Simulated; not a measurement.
## What a change of settings does to a run on Ti

The cell is COD entry 1534878, as deposited and not checked against the literature; nothing was relaxed.

First run: DFT, r2SCAN, all-electron LAPW, scalar-relativistic.

Command: `dft run input.yaml --threads 1 --pin off --max-ram 2048MiB --backend cpu --events-out ev --progress --plain --runs-dir out` The run took 11 s on 1 thread of Arm Neoverse V1, with other jobs on the host, peak memory 0.33 GiB.

```yaml
crystal:
  lattice:
    - [0.0, 2.03, 2.03]
    - [2.03, 0.0, 2.03]
    - [2.03, 2.03, 0.0]
  atoms:
    - { symbol: Ti, position: [0.0, 0.0, 0.0] }
kpoints:
  mp_grid: { grid: [15, 15, 15] }
  band_path:
    path:
      - [0.0, 0.0, 0.0]
      - [0.5, 0.0, 0.5]
      - [0.625, 0.25, 0.625]
      - [0.375, 0.375, 0.75]
      - [0.0, 0.0, 0.0]
      - [0.5, 0.5, 0.5]
      - [0.5, 0.25, 0.75]
      - [0.5, 0.0, 0.5]
    npoints: 5
scf:
  occupations: { method: fermi_dirac, width: 0.05 }
hamiltonian:
  xc: r2scan
  pseudopotentials: { kind: all_electron, lapw: { basis_error: 0.00025 } }
output:
  forces: true
  stress: true
  eigenvalues: true
```

Result: converged; pressure 4.39 GPa; no gap on the k mesh; 6 SCF iterations.

The input is then changed:

```diff
@@ -20,5 +20,6 @@
     npoints: 5
 scf:
-  occupations: { method: fermi_dirac, width: 0.05 }
+  occupations: { method: tetrahedron }
+  algorithm: direct_min
 hamiltonian:
   xc: r2scan
```

Problem. What does the second run give?

Solution. It was refused before any iteration. The program says:
```
Error: inconsistent input (scf.algorithm, scf.occupations.method): direct minimisation with tetrahedron occupations — the free energy that is minimised is that of smeared or fixed occupations, and a tetrahedron fill has neither; use a smearing scheme or fixed occupations, or the default algorithm without scf.convergence.dm_fallback
```
